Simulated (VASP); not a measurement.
# HgSe (F-43m) in VASP: settings compared, part 3 of 3

VASP 6.6.1. The steps go on from the part before.

### 4 Band structure, SCAN

INCAR reads:

```
SYSTEM = HgSe
  PREC = Accurate
  ENCUT = 520
  EDIFF = 1E-6
  ISMEAR = -1
  SIGMA = 0.05
  LREAL = .False.
  LASPH = .True.
  NELM = 100
  ALGO = Normal
  ISIF = 2
  LWAVE = .False.
  LCHARG = .False.
  METAGGA = SCAN
  LMIXTAU = .True.
```

KPOINTS reads:

```
regular mesh
0
Gamma
  8 8 8
  0 0 0
```

POSCAR reads:

```
HgSe
1.0
    0.0000000000      3.0390000000      3.0390000000
    3.0390000000      0.0000000000      3.0390000000
    3.0390000000      3.0390000000      0.0000000000
Hg Se
1 1
Direct
    0.0000000000      0.0000000000      0.0000000000
    0.7500000000      0.7500000000      0.7500000000
```

KPOINTS_OPT reads:

```
path GXWKGLUWLK,UX
10
line-mode
reciprocal
 0.0000000000  0.0000000000  0.0000000000  G
 0.5000000000  0.0000000000  0.5000000000  X

 0.5000000000  0.0000000000  0.5000000000  X
 0.5000000000  0.2500000000  0.7500000000  W

 0.5000000000  0.2500000000  0.7500000000  W
 0.3750000000  0.3750000000  0.7500000000  K

 0.3750000000  0.3750000000  0.7500000000  K
 0.0000000000  0.0000000000  0.0000000000  G

 0.0000000000  0.0000000000  0.0000000000  G
 0.5000000000  0.5000000000  0.5000000000  L

 0.5000000000  0.5000000000  0.5000000000  L
 0.6250000000  0.2500000000  0.6250000000  U

 0.6250000000  0.2500000000  0.6250000000  U
 0.5000000000  0.2500000000  0.7500000000  W

 0.5000000000  0.2500000000  0.7500000000  W
 0.5000000000  0.5000000000  0.5000000000  L

 0.5000000000  0.5000000000  0.5000000000  L
 0.3750000000  0.3750000000  0.7500000000  K

 0.6250000000  0.2500000000  0.6250000000  U
 0.5000000000  0.0000000000  0.5000000000  X
```

Potentials or basis: VASP PAW PBE potentials, release 64 (Hg, Se).

Launch:

```sh
$ cat potpaw_PBE.64/Hg/POTCAR potpaw_PBE.64/Se/POTCAR > POTCAR
$ mpirun -np 1 vasp_std > vasp.out
```

OUTCAR:

```text
SYSTEM = HgSe
   PREC = Accurate
   ENCUT = 520
   EDIFF = 1E-6
   ISMEAR = -1
   LREAL = .False.
   LASPH = .True.
   NELM = 100
   ISIF = 2
   METAGGA = SCAN

 ion  position               nearest neighbor table
   1  0.000  0.000  0.000-   2 2.63   2 2.63   2 2.63   2 2.63
   2  0.750  0.750  0.750-   1 2.63   1 2.63   1 2.63   1 2.63

  LATTYP: Found a face centered cubic cell.
 ALAT       =     6.0780000000

  Lattice vectors:

 A1 = (   0.0000000000,   3.0390000000,   3.0390000000)
 A2 = (   3.0390000000,   0.0000000000,   3.0390000000)
 A3 = (   3.0390000000,   3.0390000000,   0.0000000000)

Analysis of symmetry for initial positions (statically):
=====================================================================
 Subroutine PRICEL returns:
 Original cell was already a primitive cell.

 Routine SETGRP: Setting up the symmetry group for a
 face centered cubic supercell.

 Subroutine GETGRP returns: Found 24 space group operations
 (whereof 24 operations were pure point group operations)
 out of a pool of 48 trial point group operations.

The static configuration has the point symmetry T_d .

Analysis of symmetry for dynamics (positions and initial velocities):
=====================================================================
 Subroutine PRICEL returns:
 Original cell was already a primitive cell.

 Routine SETGRP: Setting up the symmetry group for a
 face centered cubic supercell.

 Subroutine GETGRP returns: Found 24 space group operations
 (whereof 24 operations were pure point group operations)
 out of a pool of 48 trial point group operations.

The dynamic configuration has the point symmetry T_d .

 Subroutine INISYM returns: Found 24 space group operations
 (whereof 24 operations are pure point group operations),
 and found     1 'primitive' translations

----------------------------------------------------------------------------------------

                                     Primitive cell

  volume of cell :      56.1335

  direct lattice vectors                    reciprocal lattice vectors
     0.000000000  3.039000000  3.039000000    -0.164527805  0.164527805  0.164527805
     3.039000000  0.000000000  3.039000000     0.164527805 -0.164527805  0.164527805
     3.039000000  3.039000000  0.000000000     0.164527805  0.164527805 -0.164527805

  length of vectors
     4.297795016  4.297795016  4.297795016     0.284970518  0.284970518  0.284970518

  position of ions in fractional coordinates (direct lattice)
     0.000000000  0.000000000  0.000000000
     0.750000000  0.750000000  0.750000000

  ion indices of the primitive-cell ions
   primitive index   ion index
                 1           1
                 2           2

----------------------------------------------------------------------------------------

 KPOINTS: regular mesh

Automatic generation of k-mesh.
 Grid dimensions read from file:
 generate k-points for:    8    8    8

 Generating k-lattice:

  Cartesian coordinates                     Fractional coordinates (reciprocal lattice)
    -0.020565976  0.020565976  0.020565976     0.125000000  0.000000000  0.000000000
     0.020565976 -0.020565976  0.020565976     0.000000000  0.125000000  0.000000000
     0.020565976  0.020565976 -0.020565976     0.000000000  0.000000000  0.125000000

  Length of vectors
     0.035621315  0.035621315  0.035621315

  Shift w.r.t. Gamma in fractional coordinates (k-lattice)
     0.000000000  0.000000000  0.000000000

 Subroutine IBZKPT returns following result:
 ===========================================

 Found     29 irreducible k-points:

 Following reciprocal coordinates:
            Coordinates               Weight
  0.000000  0.000000  0.000000      1.000000
  0.125000  0.000000  0.000000      8.000000
  0.250000  0.000000  0.000000      8.000000
  0.375000  0.000000  0.000000      8.000000
  0.500000  0.000000  0.000000      4.000000
  0.125000  0.125000  0.000000      6.000000
[... 16 lines left out ...]
  0.500000  0.250000  0.125000     48.000000
 -0.375000  0.250000  0.125000     24.000000
 [... further k-points ...]
   k-points           NKPTS =     29   k-points in BZ     NKDIM =     29   number of bands    NBANDS=     13
   number of dos      NEDOS =    301   number of ions     NIONS =      2
   total plane-waves  NPLWV =  32768
   dimension x,y,z NGX =    32 NGY =   32 NGZ =   32
   dimension x,y,z NGXF=    64 NGYF=   64 NGZF=   64
   ions per type =               1   1
   NGX,Y,Z   is equivalent  to a cutoff of  12.38, 12.38, 12.38 a.u.
   NGXF,Y,Z  is equivalent  to a cutoff of  24.76, 24.76, 24.76 a.u.
 SYSTEM =  HgSe
   PREC   = accura    normal or accurate (medium, high low for compatibility)
   ISTART =      0    job   : 0-new  1-cont  2-samecut
   ICHARG =      2    charge: 1-file 2-atom 10-const
   ISPIN  =      1    spin polarized calculation?
   LNONCOLLINEAR =      F non collinear calculations
   LSORBIT =      F    spin-orbit coupling
   LASPH  =      T    aspherical Exc in radial PAW
   ENCUT  =  520.0 eV  38.22 Ry    6.18 a.u.   7.99  7.99  7.99*2*pi/ulx,y,z
   NELM   =    100;   NELMIN=  2; NELMDL= -5     # of ELM steps
   EDIFF  = 0.1E-05   stopping-criterion for ELM
   LREAL  =      F    real-space projection
   EDIFFG = 0.1E-04   stopping-criterion for IOM
   NSW    =      0    number of steps for IOM
   IBRION =     -1    ionic relax: 0-MD 1-quasi-New 2-CG
   NFREE  =      0    steps in history (QN), initial steepest desc. (CG)
   ISIF   =      2    stress and relaxation
   ISYM   =      2    0-nonsym 1-usesym 2-fastsym
   POTIM  = 0.5000    time-step for ionic-motion
   TEBEG  =    0.0;   TEEND  =   0.0 temperature during run
   PSTRESS=    0.0 pullay stress
   NELECT =      18.0000    total number of electrons
   NUPDOWN=      -1.0000    fix difference up-down
   EMIN   =  10.00;   EMAX   =-10.00  energy-range for DOS
   EFERMI =   0.00;   METHOD = LEGACY
   ISMEAR =    -1;   SIGMA  =   0.05  broadening in eV -4-tet -1-fermi 0-gaus
   EFERMI_NEDOS =   21; number of points for ismear=-14 and -15
   IALGO  =     38    algorithm
   IMIX   =      4    mixing-type and parameters
     AMIX     =   0.40;   BMIX     =  1.00
     AMIX_MAG =   1.60;   BMIX_MAG =  1.00
  volume/ion in A,a.u.               =      28.07       189.40
  Fermi-wavevector in a.u.,A,eV,Ry     =   1.120534  2.117502 17.083421  1.255596
  Thomas-Fermi vector in A             =   2.257181
   LORBIT       =      0    0 simple, 1 ext, 2 COOP (PROOUT), +10 PAW based schemes
   METAGGA = SCAN    functional components
   LHFCALC =     F    Hartree Fock is set to
   AEXX    =    0.0000 exact exchange contribution
   IVDW    =     0    specifies the selected vdW correction
   LEPSILON=     F    determine dielectric tensor
   LRPA    =     F    only Hartree local field effects (RPA)
 non-spin polarized calculation
  energy-cutoff  :      520.00
  volume of cell :       56.13
 maximum number of plane-waves:      1540
   NGX = 15   NGY = 15   NGZ = 15

 number of electron      18.0000004 magnetization

 Free energy of the ion-electron system (eV)
  ---------------------------------------------------
  ext. energy  EPLUGINS =         0.00000000
  ---------------------------------------------------
  free energy    TOTEN  =       -88.56625815 eV

  energy without entropy =      -88.56567971  energy(sigma->0) =      -88.56596893

 E-fermi :   1.5117     XC(G=0):  -9.7220

 val. band max:        1.4593798264   @ k =   0.0000   0.0000   0.0000
 cond. band min:       2.1427912629   @ k =   0.1250   0.0000   0.0000
 fundamental gap:      0.6834114365
 Fermi energy:         1.5116696112

 k-point     1 :       0.0000    0.0000    0.0000
  band No.  band energies     occupation
      1     -12.6028      2.00000
      2      -5.9566      2.00000
      3      -5.9565      2.00000
      4      -5.9564      2.00000
      5      -5.1456      2.00000
      6      -5.1456      2.00000
      7       0.5734      2.00000
      8       1.4593      1.48018
      9       1.4594      1.48013
     10       1.4594      1.47993
     11       7.1994      0.00000
     12       7.1995      0.00000
     13       7.1995      0.00000
[... 353 lines left out ...]
 k-point    24 :      -0.3750    0.2500    0.1250
  band No.  band energies     occupation
      1     -12.0138      2.00000
      2      -5.7159      2.00000
      3      -5.6567      2.00000
      4      -5.2045      2.00000
      5      -5.1281      2.00000
      6      -4.7627      2.00000
      7      -4.0416      2.00000
      8      -1.0049      2.00000
      9      -0.1199      2.00000
     10       4.2639      0.00000
     11       7.0148      0.00000
     12       8.0859      0.00000
     13       9.6085      0.00000

 [... further k-points ...]
[... 5 lines left out ...]
  --------------------------------------------------------------------------------------
  -------------------------------------------------------------------------------------
  Total        0.7091321      0.7091321      0.7091321      0.0000000     -0.0000000      0.0000000
  in kB       20.2402385     20.2402385     20.2402385      0.0000000     -0.0000000      0.0000000
  external PRESSURE =      20.2402385 kB  Pullay stress =       0.0000000 kB

 VOLUME and BASIS-vectors are now :
 -----------------------------------------------------------------------------
  energy-cutoff  :      520.00
  volume of cell :       56.13
      direct lattice vectors                 reciprocal lattice vectors
     0.000000000  3.039000000  3.039000000    -0.164527805  0.164527805  0.164527805
     3.039000000  0.000000000  3.039000000     0.164527805 -0.164527805  0.164527805
     3.039000000  3.039000000  0.000000000     0.164527805  0.164527805 -0.164527805

 POSITION                                       TOTAL-FORCE (eV/Angst)
 -----------------------------------------------------------------------------------
      0.00000      0.00000      0.00000        -0.000000     -0.000000     -0.000000
      4.55850      4.55850      4.55850         0.000000      0.000000      0.000000
 -----------------------------------------------------------------------------------
    total drift:                               -0.000008     -0.000008     -0.000008

  FREE ENERGIE OF THE ION-ELECTRON SYSTEM (eV)
  ---------------------------------------------------
  free  energy   TOTEN  =       -88.5662581475 eV

  energy  without entropy=      -88.5656797081  energy(sigma->0) =      -88.56596893
```

It took 71 s on 1 thread of Intel Xeon 6975P-C (Granite Rapids), shared host; peak memory 0.19 GiB.

Results:

- Free energy: -88.5663 eV
- Pressure: 2.0 GPa
- Band gap along the path: none (metal or under the smearing width)

Levels at the corners of the path, in eV from the Fermi level:
| point | band 7 | band 8 | band 9 | band 10 | band 11 | band 12 |
| --- | --- | --- | --- | --- | --- | --- |
| Γ | -0.94 | -0.05 | -0.05 | -0.05 | 5.69 | 5.69 |
| X | -5.37 | -2.47 | -2.47 | 2.86 | 3.15 | 8.78 |
| X | -5.37 | -2.47 | -2.47 | 2.86 | 3.15 | 8.78 |
| W | -5.61 | -2.92 | -2.58 | 3.74 | 5.34 | 6.39 |
| W | -5.61 | -2.92 | -2.58 | 3.74 | 5.34 | 6.39 |
| K | -5.55 | -3.07 | -2.03 | 3.03 | 4.68 | 8.25 |
| K | -5.55 | -3.07 | -2.03 | 3.03 | 4.68 | 8.25 |
| Γ | -0.94 | -0.05 | -0.05 | -0.05 | 5.69 | 5.69 |
| Γ | -0.94 | -0.05 | -0.05 | -0.05 | 5.69 | 5.69 |
| L | -5.82 | -1.08 | -1.08 | 1.16 | 6.51 | 6.51 |
| L | -5.82 | -1.08 | -1.08 | 1.16 | 6.51 | 6.51 |
| U | -5.55 | -3.07 | -2.03 | 3.03 | 4.68 | 8.25 |
| U | -5.55 | -3.07 | -2.03 | 3.03 | 4.68 | 8.25 |
| W | -5.61 | -2.92 | -2.58 | 3.74 | 5.34 | 6.39 |
| W | -5.61 | -2.92 | -2.58 | 3.74 | 5.34 | 6.39 |
| L | -5.82 | -1.08 | -1.08 | 1.16 | 6.51 | 6.51 |
| L | -5.82 | -1.08 | -1.08 | 1.16 | 6.51 | 6.51 |
| K | -5.55 | -3.07 | -2.03 | 3.03 | 4.68 | 8.25 |
| U | -5.55 | -3.07 | -2.03 | 3.03 | 4.68 | 8.25 |
| X | -5.37 | -2.47 | -2.47 | 2.86 | 3.15 | 8.78 |

Caveat: the PAW data sets were made with another functional, which shifts forces and pressure a little; spin-orbit coupling is left out, which moves the levels of the heavy elements.

### 5 Band structure, SCAN, spin-orbit coupling, no magnetisation

INCAR reads:

```
SYSTEM = HgSe
  ALGO = Normal
  EDIFF = 1E-6
  ENCUT = 520
  GGA_COMPAT = .FALSE.
  ISIF = 2
  ISMEAR = -1
  LASPH = .TRUE.
  LCHARG = .FALSE.
  LMIXTAU = .TRUE.
  LORBIT = 11
  LREAL = .FALSE.
  LSORBIT = .TRUE.
  LWAVE = .FALSE.
  MAGMOM = 0 0 0 0 0 0
  METAGGA = SCAN
  NELM = 60
  PREC = Accurate
  SIGMA = 0.05
```

KPOINTS reads:

```
k-points
0
G
  6 6 6
  0 0 0
```

POSCAR is that of step 4.

KPOINTS_OPT: that of step 4 with these lines changed.

```diff
@@ -1,3 +1,3 @@
 path GXWKGLUWLK,UX
-10
+15
 line-mode
```

Launch:

```sh
$ cat potpaw_PBE.64/Hg/POTCAR potpaw_PBE.64/Se/POTCAR > POTCAR
$ mpirun -np 1 vasp_ncl > vasp.out
```

Wall time 8.4 min (1 thread of Intel Xeon 6975P-C (Granite Rapids), shared host); peak memory 0.39 GiB.

It converged, with:

| Property | Result |
| --- | --- |
| Free energy | -88.8635 eV |
| Pressure | 1.7 GPa |
| Valence electrons inside the program's atomic spheres | Hg 10.54; Se 3.83 |

Caveat: the PAW data sets were made with another functional, which shifts forces and pressure a little.

### 6 Band structure, rSCAN

INCAR reads:

```
PREC = Accurate
ENCUT = 520
EDIFF = 1E-6
ISMEAR = -1
SIGMA = 0.05
LREAL = False
LASPH = True
NELM = 100
ALGO = Normal
ISIF = 2
LWAVE = False
LCHARG = False
METAGGA = RSCAN
LMIXTAU = True
```

KPOINTS reads:

```
Automatic mesh
0
Gamma
  8 8 8
```

POSCAR is that of step 5.

KPOINTS_OPT: that of step 5 with these lines changed.

```diff
@@ -1,3 +1,3 @@
 path GXWKGLUWLK,UX
-15
+10
 line-mode
```

Potentials or basis: VASP PAW PBE potentials, release 64 (Hg, Se).

Launch:

```sh
$ cat potpaw_PBE.64/Hg/POTCAR potpaw_PBE.64/Se/POTCAR > POTCAR
$ mpirun -np 1 vasp_std > vasp.out
```

Wall time 64 s (1 thread of Intel Xeon 6975P-C (Granite Rapids), shared host); peak memory 0.19 GiB.

The run converged. Its results:

| Item | Value |
| --- | --- |
| Free energy | -115.7974 eV |
| Pressure | 3.3 GPa |
| Band gap along the path | none (metal or under the smearing width) |

Levels at the corners of the path, in eV from the Fermi level:
```tsv
point	band 6	band 7	band 8	band 9	band 10	band 11	band 12	band 13
Γ	-6.72	-0.68	-0.05	-0.05	-0.05	5.88	5.88	5.88
X	-6.34	-5.24	-2.42	-2.42	2.98	3.21	8.86	10.45
X	-6.34	-5.24	-2.42	-2.42	2.98	3.21	8.86	10.45
W	-6.09	-5.44	-2.87	-2.56	3.91	5.36	6.56	7.75
W	-6.09	-5.44	-2.87	-2.56	3.91	5.36	6.56	7.75
K	-6.17	-5.40	-3.03	-1.99	3.17	4.75	8.28	8.72
K	-6.17	-5.40	-3.03	-1.99	3.17	4.75	8.28	8.72
Γ	-6.72	-0.68	-0.05	-0.05	-0.05	5.88	5.88	5.88
Γ	-6.72	-0.68	-0.05	-0.05	-0.05	5.88	5.88	5.88
L	-6.39	-5.69	-1.05	-1.05	1.36	6.62	6.62	7.32
L	-6.39	-5.69	-1.05	-1.05	1.36	6.62	6.62	7.32
U	-6.17	-5.40	-3.03	-1.99	3.17	4.75	8.28	8.73
U	-6.17	-5.40	-3.03	-1.99	3.17	4.75	8.28	8.72
W	-6.09	-5.44	-2.87	-2.56	3.91	5.36	6.56	7.75
W	-6.09	-5.44	-2.87	-2.56	3.91	5.36	6.56	7.75
L	-6.39	-5.69	-1.05	-1.05	1.36	6.62	6.62	7.32
L	-6.39	-5.69	-1.05	-1.05	1.36	6.62	6.62	7.32
K	-6.17	-5.40	-3.03	-1.99	3.17	4.75	8.28	8.72
U	-6.17	-5.40	-3.03	-1.99	3.17	4.75	8.28	8.72
X	-6.34	-5.24	-2.42	-2.42	2.98	3.21	8.86	10.45
```

Caveat: the PAW data sets were made with another functional, which shifts forces and pressure a little; spin-orbit coupling is left out, which moves the levels of the heavy elements.

### 7 Summary

```tsv
level	spin	k mesh	pressure (GPa)
r2SCAN	off	8 × 8 × 8	3.2
r2SCAN	SOC, no magnetisation	6 × 6 × 6	2.9
SCAN	off	8 × 8 × 8	2.0
SCAN	SOC, no magnetisation	6 × 6 × 6	1.7
rSCAN	off	8 × 8 × 8	3.3
```

Alike in all rows: task band structure; potentials or basis VASP PAW PBE potentials, release 64 (Hg, Se); cell as given; cutoff (eV) 520; smearing fermi-dirac 0.05 eV.

The pressure there spans 1.7 GPa (SCAN) to 3.3 GPa (rSCAN); a positive pressure means that this level wants a larger cell, a negative one a smaller.

Caveats: the PAW data sets were made with another functional, which shifts forces and pressure a little; spin-orbit coupling is left out, which moves the levels of the heavy elements (some runs).

Total energies depend on the potentials used, so only differences within one code and one set of settings carry meaning.
